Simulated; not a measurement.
ZnCl₂ (started from an entry of an open crystallographic database), relaxed with r2SCAN+rVV10, was run in a plane-wave code under altered settings. All numbers are computed, without spin polarisation but where a row says otherwise.

```
Zn Cl
1.0
     1.76727    1.02033    5.80912
    -1.76727    1.02033    5.80912
     0.00000   -2.04067    5.80912
Zn Cl
1 2
Cartesian
  0.0000 0.0000 0.0000
  0.0000 0.0000 4.4461
  0.0000 0.0000 12.9812
```

The base run's other keys:
```yaml
kpoints:
  mp_grid: { grid: [4, 4, 4] }
hamiltonian:
  xc: hse06
scf:
  occupations: { method: fixed }
  n_extra_bands: 4
```

It takes 14 iterations with 1219 plane waves at 420 eV and 13 k points, and leaves a mean stress of +1.88 GPa. The gap over this mesh is 5.878 eV.

Outcomes, with energy and stress as changes against the base:

| setting | outcome | ΔF (meV/atom) | Δ mean stress (GPa) | gap on the mesh (eV) | iterations |
| --- | --- | --- | --- | --- | --- |
| PBE hybrid, exx coeff 0.2, unscreened | converged | – | +0.1 | 6.141 | 13 |
| scf.exx.singularity: none | converged | -0.2 | 0.0 | 5.879 | 14 |
| PBE hybrid, exx coeff -0.2, omega 0.5 1/Å | refused | – | – | – | – |
| PBE hybrid, exx coeff 0.05, omega 0.2078 1/Å | converged | – | +1.0 | 4.623 | 11 |
| scf.mixing.preconditioner: none | converged | 0.0 | 0.0 | 5.878 | 14 |
| magnetization.initial_magnetization: 2.0 | refused | – | – | – | – |

A dash marks a value that wasn't obtained or can't be compared. Stress is positive in compression.

- PBE hybrid, exx coeff 0.2, unscreened. That is 20 % exact exchange, at all ranges, against HSE06's 25 % screened at 0.208 1/Å. The mean stress moves by +0.1 GPa and the gap on the mesh by +0.263 eV (to 6.141). Totals of different functionals aren't comparable.
- PBE hybrid, exx coeff -0.2, omega 0.5 1/Å. The program doesn't start. Error: invalid value for `hamiltonian.xc.exx.coeff`: must be finite and in (0, 1]; got -0.2
- PBE hybrid, exx coeff 0.05, omega 0.2078 1/Å. That is 5 % exact exchange, screened with ω = 0.2078 1/Å, against HSE06's 25 % screened at 0.208 1/Å. The mean stress moves by +1.0 GPa and the gap on the mesh by -1.255 eV (to 4.623). Totals of different functionals aren't comparable.
- magnetization.initial_magnetization: 2.0. The program doesn't start. Error: inconsistent input (scf.occupations.method, magnetization): a σ = 0 step fill (method: fixed, or a smearing width below the step floor) with no hard lock on the total moment puts the same N_el/2 bands in each spin channel, which gives a total moment of zero, but the starting moments sum to +2.0000 μB […]

Within 1 meV an atom, 0.1 GPa and 0.005 eV of the base stay: scf.exx.singularity: none; scf.mixing.preconditioner: none.

The program warns that its thresholds are loose for a hybrid's stress.

The meshes of the hybrids are coarse, so their gaps aren't converged to the digits shown.
